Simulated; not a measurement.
**Computed properties of ZrSi**

```
Zr Si
1.0
     1.88200   -4.95850    0.00000
     1.88200    4.95850    0.00000
     0.00000    0.00000    3.74800
Zr Si
2 2
Direct
  0.35440 0.64560 0.75000
  0.64560 0.35440 0.25000
  0.07760 0.92240 0.75000
  0.92240 0.07760 0.25000
```

Atoms are numbered in the order listed.

The cell is COD entry 1530135, as deposited and not checked against the literature; nothing was relaxed.

Levels of theory: DFT, PBE, all-electron LAPW, scalar-relativistic; DFT, PBE, PAW with the program's default frozen-core files, scalar-relativistic.

For LAPW: a Γ-centred 9×9×9 k mesh, Fermi–Dirac smearing of 0.05 eV, basis error target 0.5 meV/atom, no spin polarisation. PAW takes a cutoff of 420 eV at this cell. The runs share mesh, smearing and spin set-up. Values come from LAPW unless marked.

```
Löwdin charges (with 0.22 e of the cell spilling out of the atomic basis, so their sizes and signs hang on that basis) : Zr1 0.26, Si3 -0.15 e
Density of states at the Fermi level (0.2 eV bin)                                                                      : 0.88 states/eV per cell
Pressure at this cell                                                                                                  : 18.3 kbar
Stress xx, yy, zz (compression positive)                                                                               : 1.43, 2.08, 1.97 GPa
Volume per atom                                                                                                        : 17.49 Å³
```

Task: Band gap: what does the calculation give?

Result: none: bands cross the Fermi level, a metal.

Task: Predict this quantity. Largest force.

Result: 0.161 eV/Å on Si3.

Task: Bader charges (from the PAW run): what does the calculation give?

Result: Zr1 +1.20, Si3 -1.20 e.

Time and hardware: of two timed runs behind this (inputs of 4 atoms), the shorter took 31 s of wall time and the longer 46 s, on one thread (processor not recorded). Launch command: `dft run input.yaml --threads 1 --pin off --max-ram 3072MiB --backend cpu --events-out ev --progress --plain --runs-dir out`. The program was a development build.
